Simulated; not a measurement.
# Zone-centre modes in Cs$_{2}$InSbBr$_{6}$

Method: DFT PBE, scalar-relativistic, plane waves, PAW. Settings: plane waves to 420 eV, k-mesh 6×6×6 (Γ-centred), Gaussian smearing 0.05 eV. No spin polarisation.

The undisturbed cell (relaxed at this level; it needn't be the usual structure):

```yaml
crystal:
  lattice:
    - [0.00000, 5.91740, 5.91740]
    - [5.91740, 0.00000, 5.91740]
    - [5.91740, 5.91740, 0.00000]
  atoms:
    - { symbol: Cs, position: [0.75000, 0.75000, 0.75000] }
    - { symbol: Cs, position: [0.25000, 0.25000, 0.25000] }
    - { symbol: In, position: [0.50000, 0.50000, 0.50000] }
    - { symbol: Sb, position: [0.00000, 0.00000, 0.00000] }
    - { symbol: Br, position: [0.76044, 0.23956, 0.23956] }
    - { symbol: Br, position: [0.23956, 0.23956, 0.76044] }
    - { symbol: Br, position: [0.23956, 0.76044, 0.76044] }
    - { symbol: Br, position: [0.23956, 0.76044, 0.23956] }
    - { symbol: Br, position: [0.76044, 0.23956, 0.76044] }
    - { symbol: Br, position: [0.76044, 0.76044, 0.23956] }
```

Harmonic modes by finite displacements of 0.02 Å, without the LO–TO term.

(1) At this geometry, is the structure stable against these modes?

(2) List the wavenumbers in cm⁻¹.

Results:

(1) No: 3 modes are unstable, the strongest at 19i cm⁻¹.

(2) 19i, 19i, 19i, 0, 0, 0, 14, 14, 14, 18, 18, 18, 36, 36, 36, 53, 53, 53, 64, 64, 64, 69, 69, 69, 124, 124, 125, 125, 125, 141.

Cost: 1 run of about 6.3 core-minutes, on Arm Neoverse V2 (shared hosts).